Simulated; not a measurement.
# NiO: the effect of functional

NiO:

```
Ni O
1.0
     0.00000    2.05771    2.05771
     2.05771    0.00000    2.05771
     2.05771    2.05771    0.00000
Ni O
1 1
Direct
  0.00000 0.00000 0.00000
  0.50000 0.50000 0.50000
```

The cell isn't the ideal one: volume scaled by 0.96.

Alike in all runs:

```yaml
Program: an electronic-structure code
Task: single point
Potentials_or_basis: all-electron LAPW, scalar-relativistic
Cutoff: 390 eV (chosen from the basis error)
Basis_error_allowed: 0.001 eV/atom
k_mesh: 11 × 11 × 11
Occupations: fermi-dirac, width 0.05 eV
Spin: collinear spin, ferromagnetic start
Starting_moments: "[1.0, 0.0] μB"
```

**Question.** One run gave: gap on the mesh none; pressure -12.2 GPa; moment 0.31 μB. Which functional did it use?
A. PBEsol
B. r2SCAN
C. LDA

**Answer.** C.

```tsv
functional	gap on the mesh (eV)	pressure (GPa)	moment (μB)
LDA	none	-12.2	0.31
PBEsol	none	0.6	1.31
r2SCAN	0.78	12.7	2.00
```

Caveats: semilocal functionals often make such compounds metallic where correlation or magnetic order opens a gap, which also shifts bond lengths (some runs); a cell with one magnetic atom can't hold antiferromagnetic order, which such compounds often take (some runs); an odd mesh through Γ misses points on the zone boundary, where band edges often lie (some runs).

A gap of «none» marks a metal or a gap under the smearing width.

Runs at the PBE level aren't shown here.

Wall times with 2 atoms in the input: PBEsol single point, 16 s; LDA single point, 20 s; r2SCAN single point, 32 s. They ran on 2 threads of Arm Neoverse V1. Launch command: `dft run input.yaml --threads 2 --pin off --max-ram 6144MiB --backend cpu --events-out ev --progress --plain --runs-dir out`. The times give a sense of scale, and aren't a controlled comparison. The hosts were shared with other jobs. The program was a development build.
